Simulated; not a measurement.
Input of a run:

File input.yaml:

```yaml
crystal:
  lattice:
    - [1.58090606, -4.24111568, 0.0]
    - [1.58090606, 4.24111568, 0.0]
    - [0.0, 0.0, 3.0951265]
  atoms:
    - { symbol: W, position: [0.14461477, 0.85538523, 0.25] }
    - { symbol: W, position: [0.85538523, 0.14461477, 0.75] }
    - { symbol: B, position: [0.43897816, 0.56102184, 0.25] }
    - { symbol: B, position: [0.56102184, 0.43897816, 0.75] }
hamiltonian:
  xc: pbe
  pseudopotentials: { kind: paw }
kpoints:
  mp_grid: { grid: [9, 9, 9] }
scf:
  occupations: { method: gaussian, width: 0.012 }
output:
  forces: true
  stress: true
  eigenvalues: true
  write_density: true
  write_potential: true
  elf: true
  volumetric_format: npy
```

Potentials or basis: built-in PAW.

The run is started by

```bash
$ dft run input.yaml --threads 2 --pin off --max-ram 5632MiB --backend cpu --events-out ev --progress --plain --runs-dir out
```

(1) Estimate the largest force.

(2) What does it give for the pressure?

Results:

(1) 0.023 eV/Å.

(2) 3.8 GPa.
